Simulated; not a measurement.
# HfS3: convergence and cost

The task here is to estimate one member of a computed series from the others.

Method: DFT PBE, scalar-relativistic, plane waves, PAW for the base; runs at other levels say so in their headings and inputs.

## The structure to begin with

It takes space group P2_1/m (No. 11, monoclinic). The conventional cell has a = 5.134 Å, b = 3.599 Å, c = 9.169 Å, α = 90.00°, β = 97.56°, γ = 90.00°. Hf (site symmetry m) has 8 S at 2.58 to 2.72 Å as nearest neighbours. Around S (site symmetry m) lie 1 S at 2.07 Å and 2 Hf at 2.59 Å. S (site symmetry m) is surrounded by 4 Hf at 2.58 to 2.72 Å.

As a file:

```xyz
8
Lattice="5.1340 0.0000 0.0000 0.0000 3.5989 0.0000 -1.2059 0.0000 9.0895" Properties=species:S:1:pos:R:3 pbc="T T T"
Hf    0.6807    2.6992    5.9205
Hf    3.2474    0.8997    3.1690
S     4.2811    2.6992    1.6196
S    -0.3530    0.8997    7.4699
S     0.6800    0.8997    4.0730
S     3.2481    2.6992    5.0165
S     1.7153    0.8997    7.4711
S     2.2129    2.6992    1.6184
```

Source of the structure: the Materials Project (structure only). It is taken as it stands there.

The first run:

input.yaml

```yaml
crystal:
  lattice:
    - [5.1340115123, 0.0, 0.0]
    - [0.0, 3.59888445, 0.0]
    - [-1.205881944, 0.0, 9.0894540011]
  atoms:
    - { symbol: Hf, position: [0.28558485, 0.75, 0.65135954] }
    - { symbol: Hf, position: [0.71441515, 0.25, 0.34864046] }
    - { symbol: S, position: [0.87572904, 0.75, 0.17818478] }
    - { symbol: S, position: [0.12427096, 0.25, 0.82181522] }
    - { symbol: S, position: [0.23770236, 0.25, 0.44809899] }
    - { symbol: S, position: [0.76229764, 0.75, 0.55190101] }
    - { symbol: S, position: [0.52715722, 0.25, 0.82195145] }
    - { symbol: S, position: [0.47284278, 0.75, 0.17804855] }
basis:
  ecutwfc: 420
kpoints:
  mp_grid: { grid: [4, 6, 2] }
hamiltonian:
  xc: pbe
scf:
  occupations: { method: gaussian, width: 0.1 }
output:
  forces: true
  stress: true
  eigenvalues: true
```

Command:

```console
> dft run input.yaml --threads 2 --pin off --max-ram 5120MiB --backend cpu --events-out ev --progress --plain --runs-dir out
```

Among the steps run: Quick check of gap, pressure and forces; Base run on a denser mesh; Functional set to LDA; Functional set to PBEsol; Functional set to r2SCAN.

One table of the session follows, with a row left open; its other results are not shown here.

It belongs to the step «What the functional changes». 

| functional | gap on the mesh (eV) | largest force (eV/Å) |
| --- | --- | --- |
| PBE | 1.11 | 0.461 |
| LDA | 0.93 | 0.295 |
| PBEsol | 1.00 | 0.341 |
| r2SCAN | ? | ? |

**Question.** Estimate the row for r2SCAN.

As computed: gap on the mesh (eV): 1.46; largest force (eV/Å): 0.175. In the column «gap on the mesh (eV)» it is the highest.

Limits of these values: The listed cell is far from this method's equilibrium (2.1 GPa, forces up to 0.46 eV/Å), so its values are not those of the relaxed crystal.

Wall time of the runs with 8 atoms in the input, where recorded: PBE single point (2 runs), 6.7 to 25 s each; PBEsol single point, 18 s; LDA single point, 23 s; r2SCAN single point, 31 s; PBE single point with spin-orbit coupling, 3.1 min. They ran on 2 threads of Intel Xeon at 2.7 GHz. This isn't a like-for-like benchmark. The hosts were shared, so the times are rough. The program was a development build.
